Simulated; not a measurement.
Crystal: CaCu2Si2.

```xyz
5
Lattice="-2.0200 2.0200 5.0000 2.0200 -2.0200 5.0000 2.0200 2.0200 -5.0000" Properties=species:S:1:pos:R:3 pbc="T T T"
Cu    2.0200    0.0000    2.5000
Cu    0.0000    2.0200    2.5000
Ca    0.0000    0.0000    0.0000
Si    0.0000    0.0000    6.1600
Si    0.0000    0.0000    3.8400
```

```yaml
Program: an electronic-structure code
Task: single point
Functional: PBE
Potentials_or_basis: built-in PAW
Cutoff: "420 eV (not typed: the program's choice for these potentials)"
k_mesh: 9 × 9 × 9
Occupations: fermi-dirac, width 0.05 eV
Spin: no spin polarisation
```

On this cell: pressure 0.2 GPa; largest force 0.539 eV/Å; band gap on the k mesh none (metal or under the smearing width).

The same run follows on a disturbed copy (atoms moved at random, drawn with an rms of 0.05 Å):

```
CELL_PARAMETERS angstrom
-2.02000 2.02000 5.00000
2.02000 -2.02000 5.00000
2.02000 2.02000 -5.00000
ATOMIC_POSITIONS crystal
Cu 0.25183 0.75033 0.50130
Cu 0.73969 0.25450 0.50157
Ca 0.99932 0.00248 0.99713
Si 0.62665 0.61905 0.00880
Si 0.37750 0.38902 0.99483
```

What changes?

The energy (extrapolated to zero smearing) moves by +3.4 meV/atom; pressure 0.3 GPa; largest force 0.662 eV/Å; band gap on the k mesh none (metal or under the smearing width).

Forces in eV/Å, atoms in the order of the input:
```
Cu   0.061  0.094  0.130
Cu  -0.176 -0.005  0.327
Ca   0.044  0.050 -0.110
Si   0.151 -0.262  0.299
Si  -0.080  0.124 -0.645
```

Stress tensor (GPa, compression positive):
```
 0.53  0.00 -0.37
 0.00  0.13  0.14
-0.37  0.14  0.15
```

Time and hardware: of two timed runs behind this (PBE single point; inputs of 5 atoms), the shorter needed 5 s of wall time and the longer 64 s, on 2 threads of Arm Neoverse V2. Launch command: `dft run input.yaml --threads 2 --pin off --max-ram 5120MiB --backend cpu --events-out ev --progress --plain --runs-dir out`. The hosts were shared with other jobs. The program was a development build.
